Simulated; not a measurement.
Input file:

```yaml
crystal:
  lattice:
    - [0.0, 3.7749708025, 3.7749708025]
    - [3.7749708025, 0.0, 3.7749708025]
    - [3.7749708025, 3.7749708025, 0.0]
  atoms:
    - { symbol: Na, position: [0.5, 0.5, 0.5] }
    - { symbol: Na, position: [0.75, 0.75, 0.75] }
    - { symbol: Tl, position: [0.0, 0.0, 0.0] }
    - { symbol: Tl, position: [0.25, 0.25, 0.25] }
basis:
  ecutwfc: 420
kpoints:
  mp_grid: { grid: [10, 10, 10] }
hamiltonian:
  xc: pbesol
scf:
  occupations: { method: gaussian, width: 0.1 }
output:
  forces: true
  stress: true
  eigenvalues: true
```

Command:
```bash
dft run input.yaml --threads 1 --pin off --max-ram 2560MiB --backend cpu --events-out ev --progress --plain --runs-dir out
```

Computed with DFT PBEsol, scalar-relativistic, plane waves, PAW.

Part of what the program printed, abridged (iterations and final results):

```
SCF iter   1: F=—  HF=-25543.622941 eV  |F-HF|=—  |Δ(HF+E_count)|=         —  Δρ=2.34e-3  dr2=4.99e-3  ethr=1.77e-3  ⟨swp⟩=5.7  Hψ=5108  notcnv=0
SCF iter   2: F=—  HF=-25543.616855 eV  |F-HF|=—  |Δ(HF+E_count)|=   6.09e-3  Δρ=7.95e-4  dr2=1.06e-3  ethr=1.13e-5  ⟨swp⟩=2.1  Hψ=2492  notcnv=0
SCF iter   3: F=—  HF=-25543.616617 eV  |F-HF|=—  |Δ(HF+E_count)|=   2.38e-4  Δρ=2.84e-4  dr2=2.52e-4  ethr=2.41e-6  ⟨swp⟩=2.8  Hψ=2564  notcnv=0
SCF iter   4: F=—  HF=-25543.616554 eV  |F-HF|=—  |Δ(HF+E_count)|=   6.31e-5  Δρ=1.15e-4  dr2=1.50e-5  ethr=5.73e-7  ⟨swp⟩=2.0  Hψ=1890  notcnv=0
SCF iter   5: F=—  HF=-25543.616560 eV  |F-HF|=—  |Δ(HF+E_count)|=   6.48e-6  Δρ=4.30e-5  dr2=4.06e-6  ethr=3.41e-8  ⟨swp⟩=3.0  Hψ=2279  notcnv=0
SCF iter   6: F=—  HF=-25543.616560 eV  |F-HF|=—  |Δ(HF+E_count)|=   7.34e-7  Δρ=2.55e-5  dr2=4.62e-7  ethr=9.22e-9  ⟨swp⟩=2.0  Hψ=1909  notcnv=0
SCF iter   7: F=-25543.616559 eV  HF=-25543.616559 eV  |F-HF|=3.37e-9  |Δ(HF+E_count)|=   1.92e-7  Δρ=2.74e-6  dr2=6.61e-9  ethr=2.27e-10  ⟨swp⟩=6.1  Hψ=5658  notcnv=0
SCF 1 converged in 7 iterations: F = -25543.616559 eV  dr2 = 6.61e-9
SCF converged after 7 iterations
Free energy (F): -25543.616559 eV
Harris-Foulkes:  -25543.616559 eV  (|F-HF|=3.37e-9)
Internal energy: -25543.610331 eV  (E = F + TS)
E sigma→0 (E₀):  -25543.613445 eV
Entropy (-TS):   -0.006228 eV (-1.557 meV/atom)
Fermi energy:    7.262540 eV
--- Per-component energies (eV) ---
  E_band       = -452.488880
  E_kinetic    = 909.818307
  E_local      = -4445.657646  (includes V_loc(G=0)·N_el)
  E_nonlocal   = 869.254422
  E_hartree    = 1612.547942
  E_xc         = -533.502910
  E_vxc        = -382.949673  (∫ρ·V_xc dr)
  E_paw        = -20543.513959  (= ΣΔE_a)
  E_vpaw       = -628.047168  (= ΣTr[D̂ρ^β])
  E_aug_tail   = 0.000012  (compensation charges beyond the density's cutoff)
  E_ewald      = -3412.742418
  E_core_change = 0.185918  (= ΣΔE_core)
  E_smearing   = -0.006228  (= −TS)
--- Forces (eV/Å), atoms counted from 1 ---
  atom   1  Na     0.00000000     0.00000000     0.00000000
  atom   2  Na     0.00000000     0.00000000     0.00000000
  atom   3  Tl     0.00000000     0.00000000     0.00000000
  atom   4  Tl     0.00000000     0.00000000     0.00000000
--- Stress (GPa, compression-positive) ---
       -0.590241       0.000000       0.000000
        0.000000      -0.590241       0.000000
        0.000000       0.000000      -0.590241
  P = ⅓ Tr σ = -0.5902 GPa (-5.902 kbar)
--- Band table (eV; the first three rows and the last of 47) ---
  k-point 0: bands = ["-45.4886", "-45.4807", "-17.5922", "-17.5922", "-17.5922", "-17.5562", "-17.5562", "-17.5562", "-4.5234", "-4.5234", "-4.5234", "-4.4908", "-4.4908", "-4.1546", "-4.1546", "-4.1546", "-4.1014", "-4.1014", "-1.5337", "4.3200", "8.0843", "8.0843", "8.0843", "8.9187", "8.9187", "8.9187", "9.3324"]
  k-point 1: bands = ["-45.4885", "-45.4808", "-17.5926", "-17.5926", "-17.5922", "-17.5564", "-17.5558", "-17.5558", "-4.5362", "-4.5362", "-4.5229", "-4.4741", "-4.4741", "-4.1626", "-4.1626", "-4.1594", "-4.0952", "-4.0952", "-1.4583", "4.0848", "7.4956", "7.8406", "7.8406", "8.9986", "9.1958", "9.1958", "10.3176"]
  k-point 2: bands = ["-45.4880", "-45.4812", "-17.5938", "-17.5938", "-17.5922", "-17.5567", "-17.5547", "-17.5547", "-4.5513", "-4.5513", "-4.5217", "-4.4497", "-4.4497", "-4.1764", "-4.1764", "-4.1722", "-4.0850", "-4.0850", "-1.2374", "3.4761", "6.7640", "7.4733", "7.4733", "9.5579", "9.5579", "9.6098", "11.1386"]
  k-point 46: bands = ["-45.4846", "-45.4846", "-17.6010", "-17.6010", "-17.5746", "-17.5746", "-17.5481", "-17.5481", "-4.6023", "-4.6023", "-4.4161", "-4.4161", "-4.3067", "-4.3067", "-4.2532", "-4.2532", "-4.0300", "-4.0300", "0.7749", "0.7749", "5.0545", "5.0545", "8.7780", "8.7780", "10.5777", "10.5777", "14.0759"]
```

Self-consistency was reached.

It took 8.3 s on 1 thread of Arm Neoverse V1, on a shared host, peak memory 0.38 GiB.

Spin–orbit coupling is left out, which can shift energies with elements as heavy as these.